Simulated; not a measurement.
## Structures of MnPd: which is lowest?

Plane-wave DFT with scalar-relativistic PAW potentials, cutoff 420 eV, Γ-centred meshes chosen by cell and gap, Gaussian smearing with energies taken to zero width. Every cell was relaxed (cell and atoms) in a run of its own, within the symmetry of its start. Functional: PBE.

Relaxed structures (starts from databases or built by putting these elements on another compound's sites):
A. Pm-3m, 2 atoms in the computed cell, a = 3.124 Å; sites (symmetry × multiplicity) Mn m-3m × 1, Pd m-3m × 1; start: database
B. P4/mmm, 2 atoms in the computed cell, a = 3.010 Å, c = 3.350 Å; sites (symmetry × multiplicity) Mn 4/mmm × 1, Pd 4/mmm × 1; start: database

Rank them by energy. Could pressure change the order?

```tsv
structure	group	E − E(lowest) (meV/atom)	V (Å³/atom)	gap on mesh (eV)
B	P4/mmm	0.0	15.18	0.00
A	Pm-3m	2.4	15.24	0.00
```

B and A are level within the 5 meV/atom that separate runs leave open. The two lowest differ in volume by under 3 %, too little for a first-order estimate of what pressure does to that pair (other pairs aren't weighed here). Other structures may lie lower than all of these, and vibrations aren't counted.

Only parallel moments were tried here. Magnetic cells started from one order each; another order can shift an energy by tens of meV per atom.

Timing: of two timed runs behind this (PBE cell relaxation; inputs of 2 atoms), the shorter took 13 s of wall time and the longer 97 s, on 1 to 4 threads of Arm Neoverse V1. Launch command of the longer: `dft run input.yaml --threads 1 --pin off --max-ram 2560MiB --backend cpu --events-out ev --progress --plain --runs-dir out`. The hosts were shared with other jobs. The program was a development build.
